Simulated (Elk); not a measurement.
## HgSe: equation of state with PBE

Crystal: HgSe.

```xyz
2
Lattice="0.0000 3.0390 3.0390 3.0390 0.0000 3.0390 3.0390 3.0390 0.0000" Properties=species:S:1:pos:R:3 pbc="T T T"
Hg    0.0000    0.0000    0.0000
Se    4.5585    4.5585    4.5585
```

| Quantity | Value |
| --- | --- |
| Program | Elk 11.2.3 (patched build) |
| Task | equation of state |
| Functional | PBE |
| Potentials or basis | APW+lo converged |
| rgkmax | 10 |
| k mesh | 8 × 8 × 8 |
| Occupations | fermi-dirac, width 0.05 eV |
| Spin | no spin polarisation |
| Muffin-tin radii | Hg 2.51, Se 2.15 bohr |
| gmaxvr | 20 |
| lmaxapw | 10 |
| lmaxo | 8 |
| nrmtscf | 1.5 |
| nxlo | 2 |
| lorbcnd | yes |
| nempty | 8 |
| epspot | 1e-06 |
| epsengy | 1e-05 |
| maxscl | 120 |
| tforce | yes |

The equilibrium volume is 30.67 Å³/atom (rough: see the caveat) and the bulk modulus is 43 GPa (rough).

Energy against volume, from the lowest point:
```
volume (Å³/atom)  energy (meV/atom)
          26.383             104.59
          26.944              74.73
          27.505              50.55
          28.067              31.51
          28.628              17.06
          29.189               6.68
          29.751               0.00
```

All runs of the series together: 13 min on 4 threads of Arm Neoverse V1, with other jobs on the host.

Caveat: the minimum lies near or beyond the end of the volumes run. The run has no spin-orbit coupling, so splittings on Hg are missing.
